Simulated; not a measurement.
# Sensitivity of the gradients in Rb2SnH12N6 to the input

Cell: a Materials Project structure (computed, not necessarily an observed phase), atoms as given.

```cif
data_Rb2SnH12N6
_symmetry_space_group_name_H-M 'P-3'
_symmetry_Int_Tables_number 147
_cell_length_a 6.7930
_cell_length_b 6.7930
_cell_length_c 5.7173
_cell_angle_alpha 90.000
_cell_angle_beta 90.000
_cell_angle_gamma 120.000
loop_
_atom_site_label
_atom_site_type_symbol
_atom_site_symmetry_multiplicity
_atom_site_Wyckoff_symbol
_atom_site_fract_x
_atom_site_fract_y
_atom_site_fract_z
Rb Rb 2 d 0.6667 0.3333 0.7950
Sn Sn 1 a 0.0000 0.0000 0.0000
H4 H 6 g 0.2654 0.4151 0.7831
H10 H 6 g 0.0546 0.2550 0.6111
N N 6 g 0.0923 0.3055 0.7823
```

One atom of each set is listed.

Reference run. Computed with an electronic-structure code: DFT, PBE, plane waves and PAW, scalar-relativistic, 420 eV cutoff, Γ-centred 5×5×5 k-points, Fermi–Dirac smearing 0.02 eV.

Problem. The input is changed as follows: `scf.occupations`: {method: fermi_dirac, width: 0.02} → {method: methfessel_paxton, width: 5.0}; `scf.max_iter`: not typed → 100. What happens to V_zz (10²¹ V/m²) and η?

Solution. 

```tsv
site	V_zz reference	η reference	V_zz changed	η changed
Rb	6.00	0.00	5.26	0.00
Sn	-2.06	0.00	-1.71	0.00
H4	3.49	0.10	3.42	0.08
H10	3.63	0.10	3.53	0.09
N	-6.35	0.62	-4.28	0.99
```

The largest change of V_zz is on N, from -6.35 to -4.28. In per cent, |V_zz| changes by -12 on Rb, -17 on Sn, -3 to -2 on H, -33 on N (all sites that start above 0.5). Where |V_zz| stays above 0.1, η moves most on N, from 0.62 to 0.99. At these positions the changed run has forces up to 0.3 eV/Å, so its atoms aren't at their own equilibrium. SCF iterations: 7 and 8. The changed input holds a smearing of electronvolts, so its numbers aren't properties of the crystal.

On the reference run: Without spin–orbit coupling (the program notes it for Rb and Sn) the gradients can shift by some per cent, and by up to a factor of two, as the program warns.

Time and hardware: of two timed runs behind this (inputs of 21 atoms), the shorter took 26 s of wall time and the longer 45 s, on one thread of Intel Xeon Platinum 8259CL (Skylake/Cascade Lake). Launch command: `dft run input.yaml --threads 1 --pin off --max-ram 2560MiB --backend cpu --events-out ev --progress --plain --runs-dir out`. The hosts were shared, so the times are rough. The program was a development build.
